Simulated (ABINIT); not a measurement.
**BiTeBr in ABINIT: the effect of functional**

Crystal: BiTeBr.

```xyz
3
Lattice="4.3096 0.0000 0.0000 -2.1548 3.7322 0.0000 0.0000 0.0000 6.8078" Properties=species:S:1:pos:R:3 pbc="T T T"
Bi    0.0000    0.0000    0.0419
Te    0.0000    2.4882    1.7764
Br    2.1548    1.2441    4.9896
```

The cell is a database's computed one.

Alike in all runs:

- Program: ABINIT 10.8.3 (patched build)
- Task: band structure
- k mesh: 7 × 7 × 4
- Occupations: fermi-dirac, width 0.05 eV
- Spin: no spin polarisation

```csv
functional,potentials or basis,cutoff,gap on the mesh (eV),pressure (GPa),largest force (eV/Å)
PBEsol,PseudoDojo NC SR PBEsol v0.4.1 standard,1088 eV,1.22,-1.0,0.11
LDA,JTH PAW LDA v2.0,816 eV,1.16,-2.3,0.18
r2SCAN,JTH PAW PBE v2.0,707 eV,?,?,?
```

What does the run with functional r2SCAN give?

gap on the mesh 1.58 eV; pressure 0.0 GPa; largest force 0.03 eV/Å.

Caveats: spin-orbit coupling is left out, which as a rule narrows the gap of such compounds by several tenths of an eV; this functional lacks dispersion, which binds the layers, so the pressure and a relaxed spacing across them are unreliable (some runs); the PAW data sets were made with another functional, which shifts forces and pressure a little (some runs).

A k mesh can miss the band edges.

The runs don't all hold the same shells in valence.

Wall-clock times with 3 atoms in the input: LDA band structure, 74 s; PBEsol band structure, 1.7 min; r2SCAN band structure, 2.9 min. They ran on 4 MPI ranks of Intel Xeon 6975P-C (Granite Rapids). Launch command: `mpirun --bind-to none -np 4 abinit run.abi > log 2>&1`. The times give a sense of scale, and aren't a controlled comparison. The hosts were shared with other jobs.
